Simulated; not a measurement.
Single points with PBE, PAW, spin-restricted, at the geometries given.

**Question.** Which of them gave these results: no gap, pressure 0.3 GPa, largest force 0.91 eV/Å, largest positive Bader charge +0.44 e?
A.
CdSe (420 eV, 7×7×4 mesh on the cell that ran, as a rule the primitive one, fermi-dirac 0.1 eV)
Space group P6_3mc (No. 186). a = 4.287 Å, b = 4.287 Å, c = 6.997 Å, α = 90.00°, β = 90.00°, γ = 120.00°
```
atom  site  symmetry       x       y       z
  Cd    2b       3m.  0.6667  0.3333  0.0000
  Se    2b       3m.  0.6667  0.3333  0.3750
```
B.
HgSeBr (420 eV, 6×8×4 mesh on the cell that ran, as a rule the primitive one, fermi-dirac 0.0354 eV)
Space group P2_1/m (No. 11). a = 6.390 Å, b = 4.380 Å, c = 8.944 Å, α = 90.00°, β = 91.33°, γ = 90.00°
```
atom  site  symmetry       x       y       z
  Hg    2e         m  0.0490  0.2500  0.2020
  Br    2e         m  0.7370  0.2500  0.0270
  Se    2e         m  0.3510  0.2500  0.3640
```
C.
SrCuTe (420 eV, 8×8×5 mesh on the cell that ran, as a rule the primitive one, fermi-dirac 0.0243 eV)
```
Cu Sr Te
1.0
     4.56525    0.00000    0.00000
     0.00000    4.56525    0.00000
     0.00000    0.00000    7.41071
Cu Sr Te
2 2 2
Cartesian
  3.4239 1.1413 3.7054
  1.1413 3.4239 3.7054
  1.1413 1.1413 1.2302
  3.4239 3.4239 6.1805
  1.1413 1.1413 5.3579
  3.4239 3.4239 2.0528
```

**Answer.** B. The others gave SrCuTe: no gap, 0.8 GPa; CdSe: gap 0.69 eV, 3.5 GPa.

Origins: SrCuTe, a known structure type with other elements, at an estimated volume; CdSe, a database entry at a rescaled volume; HgSeBr, a known structure type with other elements, at an estimated volume. Caveats for one or more cells: many states at the Fermi level without spin polarisation, so a magnetic state may lie lower.

Time and hardware: 3 timed runs behind this (inputs of 4 to 6 atoms) needed 50 s to 1.8 min of wall time each, on one thread (processor not recorded). The program was a development build.
